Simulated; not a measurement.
# CaIrSi₃

Computed with an electronic-structure code (plane waves, PAW, 420 eV cutoff): PBE with spin–orbit coupling, two-component spinors, 10×10×10 k-mesh, Gaussian smearing of 0.05 eV; PAW files: the program's generated set soft_2.

```
Ca Ir Si
1.0
    -2.10891    2.10891    4.94319
     2.10891   -2.10891    4.94319
     2.10891    2.10891   -4.94319
Ca Ir Si
1 1 3
Direct
  0.00018 0.00018 0.00000
  0.64713 0.64713 0.00000
  0.40849 0.40849 0.00000
  0.25917 0.75917 0.50000
  0.75917 0.25917 0.50000
```

The chain of runs began from a structure of the Materials Project database, expanded in volume; all values here are this work's own. Such entries can be computed or ordered models and not known phases.

The run above is the reference. The same cell was run again with other input settings; several of them aren't fit for production, so the rows show the settings' effect and aren't properties of the material.

```tsv
keys changed	outcome	ΔE (meV/atom)	P (GPa)	gap on the mesh (eV)	cell moment (μB)	largest force component (eV/Å)	SCF iterations	rough core-seconds	new warnings
none (reference)	converged	0.0	0.0	metal	0.00 (no moment typed)	0.003	–	–	–
scf.eigensolver.kind: "davidson"; scf.occupations.method: "gaussian" → "cold"; scf.occupations.width: 0.05 → 0.025	converged	0.0	0.0	metal	0.00 (no moment typed)	0.004	10	50	–
basis.xc_grid: 1; scf.eigensolver.kind: "davidson"; basis.precision: "f64"; hamiltonian.xc: "pbe" → "lda"	converged	–	-6.0	metal	0.00 (no moment typed)	0.242	9	50	–
scf.occupations.method: "gaussian" → "cold"; scf.occupations.width: 0.05 → 0.2; scf.lower_state_search: "standard"	converged	0.3	0.0	metal	0.00 (no moment typed)	0.016	9	30	–
crystal.symmetry: {"detect": false}; basis.ecutwfc: 420 → "250 eV"; scf.n_extra_bands: 8	converged	402.2	0.0	metal	0.00 (no moment typed)	0.012	9	160	cutoff below recommended
hamiltonian.dispersion: "d4"; hamiltonian.xc: "pbe" → "r2scan"	converged	–	-3.3	metal	0.00 (no moment typed)	0.133	9	60	cutoff below recommended
hamiltonian.xc: "pbe" → "lda"; scf.mixing.preconditioner: "none"	converged	–	-6.0	metal	0.00 (no moment typed)	0.242	9	50	–
basis.xc_grid: 3; scf.algorithm: "direct_min"	converged	0.0	0.0	metal	0.00 (no moment typed)	0.003	9	160	–
```

ΔE is the energy with the smearing extrapolated to zero. It is left out where the change alters the Hamiltonian or the spin treatment. The varied runs start from atomic densities (corrected by the program's trained start where that serves), with the default search for lower states unless a row changes it.

Task: What happens with these changes: basis.ecutwfc: 420 → "350 eV"?

Result: outcome converged, ΔE (meV/atom) 4.2, P (GPa) 0.0, gap on the mesh (eV) metal, cell moment (μB) 0.00 (no moment typed), largest force component (eV/Å) 0.005, SCF iterations 9, rough core-seconds 40, new warnings cutoff below recommended.

The pair part of a dispersion correction pulls inward (a three-body part mostly pushes out), and in metals and ionic crystals with large ions it often overbinds.

1 further run (cut off, refused for memory, with changed atoms or starts, or in doubt) is left out.

Hardware for the timed runs behind this: 4 threads of AMD EPYC 9R45 (Zen 5). The hosts were shared with other jobs. The program was a development build.
